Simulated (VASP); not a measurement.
Runs of VASP 6.6.1 on MgAl2C2. Symmetry: P-3m1, No. 164, trigonal system. The conventional cell has a = 3.377 Å, b = 3.377 Å, c = 5.817 Å, α = 90.00°, β = 90.00°, γ = 120.00°. Al (site symmetry 3m) has 4 C at 2.06 to 2.08 Å as nearest neighbours. Mg (site symmetry -3m) is surrounded by 6 C at 2.49 Å. C (site symmetry 3m) is surrounded by 4 Al at 2.06 to 2.08 Å. 

| level | potentials or basis | gap on the mesh (eV) | pressure (GPa) | largest force (eV/Å) |
| --- | --- | --- | --- | --- |
| r2SCAN | VASP PAW PBE potentials, release 64 (Al, Mg, C) | 2.06 | -0.1 | (b) |
| BLYP | VASP PAW PBE potentials, release 64 (Al, Mg, C) | 1.94 | 5.3 | (a) |
| RPBE | VASP PAW PBE potentials, release 64 (Al, Mg, C) | 1.67 | 5.7 | 3.09 |
| TB-mBJ | VASP PAW PBE potentials, release 64 (Al, Mg, C) | 2.42 | - | - |
| TPSS | VASP PAW PBE potentials, release 64 (Al, Mg, C) | 1.65 | 2.0 | 3.03 |
| PBEsol | VASP PAW PBE potentials, release 64 (Al, Mg, C) | 1.58 | 0.6 | 3.06 |
| AM05 | VASP PAW PBE potentials, release 64 (Al, Mg, C) | 1.56 | 0.5 | 3.03 |
| SCAN | VASP PAW PBE potentials, release 64 (Al, Mg, C) | 1.99 | -0.9 | 3.11 |
| LDA | VASP PAW LDA potentials, release 64 (Al, Mg, C) | 1.62 | -3.7 | 3.01 |
| revPBE | VASP PAW PBE potentials, release 64 (Al, Mg, C) | 1.66 | 5.1 | 3.09 |
| PW91 | VASP PAW PBE potentials, release 64 (Al, Mg, C) | 1.69 | 2.8 | 3.09 |

Alike in all rows: task band structure; no spin polarisation; cell as given; k mesh 7 × 7 × 4; cutoff (eV) 520; smearing fermi-dirac 0.05 eV.

Q: Estimate the missing entries.

A: (a) 3.15; (b) 3.12.

Caveats: the PAW data sets were made with another functional, which shifts forces and pressure a little (some runs); forces of over 1 eV/Å show positions far from the minimum, so gaps and moduli don't describe the material at rest (some runs).

A k mesh can miss the band edges.

Runs at the PBE level aren't shown here.

Timing: 11 timed runs behind this (inputs of 5 atoms) took 52 s to 4.4 min of wall time each (median 70 s), on one MPI rank of Intel Xeon Platinum 8488C (Sapphire Rapids). Of these: LDA band structure, 52 s; PBEsol band structure, 54 s; AM05 band structure, 69 s; BLYP band structure, 87 s; TPSS band structure, 3.8 min; r2SCAN band structure, 4.4 min. Launch command: `mpirun -np 1 vasp_std > vasp.out`. Each time covers all that its run computed. The hosts were shared with other jobs.
